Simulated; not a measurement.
## SiRu: stationary points along a deformation path

Computed with DFT LDA, scalar-relativistic, plane waves, PAW. Settings: plane waves to 420 eV, k-mesh 18×18×18 (Γ-centred), Gaussian smearing 0.15 eV. No spin polarisation. Energies are free energies at this smearing, counted from the undisturbed cell; pressure is positive in compression.

The undisturbed cell (as given, not relaxed at this level; it stands at -6.3 GPa, and it needn't be the usual structure):

```yaml
crystal:
  lattice:
    - [2.91612, 0.00000, 0.00000]
    - [0.00000, 2.91612, 0.00000]
    - [0.00000, 0.00000, 2.91612]
  atoms:
    - { symbol: Si, position: [0.50000, 0.50000, 0.50000] }
    - { symbol: Ru, position: [0.00000, 0.00000, 0.00000] }
```

At fixed volume and fractional coordinates, lengths along (0.577, 0.577, 0.577) are scaled against those across it; ρ is that ratio over its starting value. V = 12.399 Å³/atom. Δσ is the stress along the axis less the mean stress across it (compression positive).

| ρ | ΔE (meV/atom) | Δσ (GPa) | space group |
| --- | --- | --- | --- |
| 0.500 | 8715.1 | 713.16 | R-3m |
| 0.600 | 3722.4 | 378.70 | R-3m |
| 0.710 | 1276.8 | 195.00 | R-3m |
| 0.850 | 174.2 | 53.80 | R-3m |
| 0.930 | 24.5 | 14.80 | R-3m |
| 1.000 | 0.0 | 0.00 | Pm-3m |
| 1.080 | 23.6 | -11.74 | R-3m |
| 1.200 | 124.2 | -24.34 | R-3m |
| 1.410 | 371.0 | -33.35 | R-3m |
| 1.700 | 695.5 | -29.79 | R-3m |
| 2.000 | 831.0 | 0.00 | Fm-3m |

Problem. How does the stress give the slope of the energy, and where is the energy stationary?

Solution. Along the path d ln(length) is 2/3 d ln ρ on the axis and −1/3 d ln ρ across it, so dE/d ln ρ = −(2/3) V Δσ: the energy falls with ρ where Δσ is positive. Δσ vanishes or changes sign at ρ = 1.000 (Pm-3m), a minimum at 0.0 meV/atom; at ρ = 2.000 (Fm-3m, an end of the scan), at 831.0 meV/atom. Pairs of stationary points between two samples would go unseen, and could change a minimum read from distant neighbours into a maximum. At ρ = 1.000, 2.000 the cell is cubic, where symmetry alone makes the stress isotropic and the slope zero.

Problem. Which shear constant sets the curvature at ρ = 1?

Solution. For a cubic crystal E/V = (2/3) C (ln ρ)² with C = C44, so Δσ = −2C ln ρ. The parabola of Δσ against ln ρ through ρ = 0.930, 1 and 1.080 gives C ≈ 90 GPa with the ions clamped, rough because the steps are large. It is the stress–strain coefficient at this cell's pressure of -6.3 GPa, not the zero-pressure constant.

In a metal these slopes depend on the k mesh and the smearing.

Run times: 11 of the runs behind this (LDA single point; inputs of 2 atoms) took 2 to 7.1 s of wall time each (median 5.9 s), on one thread (processor not recorded). The program was a development build.
